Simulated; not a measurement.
**Convergence notes, G0W0 on YN (P6_3/mmc)**

YN (P6_3/mmc) from a database of computed structures, relaxed with r2SCAN; one-shot G0W0 without spin-orbit coupling. The values are computed, spin-unpolarised, and not measurements.

```yaml
crystal:
  lattice:
    - [4.01900, 0.00000, 0.00000]
    - [-2.00950, 3.48056, 0.00000]
    - [0.00000, 0.00000, 4.90399]
  atoms:
    - { symbol: Y, position: [0.33333, 0.66667, 0.75000] }
    - { symbol: Y, position: [0.66667, 0.33333, 0.25000] }
    - { symbol: N, position: [0.33333, 0.66667, 0.25000] }
    - { symbol: N, position: [0.66667, 0.33333, 0.75000] }
```

Gaps are read over the mesh points alone. G0W0 here is at a finite number of bands, screening cutoff and k mesh, not at the basis limit.
```csv
start,potentials,frequency model,mesh,empty bands,screening cutoff (eV),Kohn-Sham gap (eV),G0W0 gap (eV),rough cost
r2SCAN,PAW,contour deformation,6×6×4,258,140,1.11,1.54,10 core-minutes
r2SCAN,PAW,contour deformation,6×6×4,474,210,1.11,1.65,40 core-minutes
HSE06,PAW,contour deformation,6×6×4,258,140,1.69,1.85,18 core-minutes
LDA,PAW,contour deformation,6×6×4,258,140,0.62,1.42,9 core-minutes
PBE,PAW,contour deformation,6×6×4,258,140,0.72,1.37,8 core-minutes
r2SCAN,PAW,Godby-Needs pole,6×6×4,258,140,1.11,1.47,7 core-minutes
r2SCAN,PAW,contour deformation,6×6×4,111,80,1.11,1.35,2.5 core-minutes
r2SCAN,norm-conserving,contour deformation,6×6×4,258,140,1.11,1.54,21 core-minutes
```

G0W0 moves the gap on the mesh from 1.11 eV (r2SCAN) to 1.65 eV (Γ to K). Renormalisation factors Z lie between 0.71 and 0.80.

Raising bands and cutoff together moves the gap by +0.19 eV (80 to 140 eV), then +0.11 eV (140 to 210 eV); the last step is still large, so the basis limit isn't reached. Starting from HSE06 (1.69 eV against r2SCAN's 1.11 eV) gives 1.85 eV, +0.31 eV from G0W0@r2SCAN at the same screening cutoff. Starting from LDA (0.62 eV against r2SCAN's 1.11 eV) gives 1.42 eV, -0.12 eV from G0W0@r2SCAN at the same screening cutoff. Starting from PBE (0.72 eV against r2SCAN's 1.11 eV) gives 1.37 eV, -0.17 eV from G0W0@r2SCAN at the same screening cutoff. The Godby-Needs plasmon pole differs from contour deformation by -0.07 eV. Norm-conserving potentials (wave cutoff 1252 eV against 500 eV) shift the quasiparticle gap by 0.00 eV and the r2SCAN gap by 0.00 eV. r2SCAN runs take a wave cutoff of 500 eV.

Hardware for the timed runs behind this: 2 threads of Arm Neoverse V1. The hosts were shared with other jobs. The program was a development build.
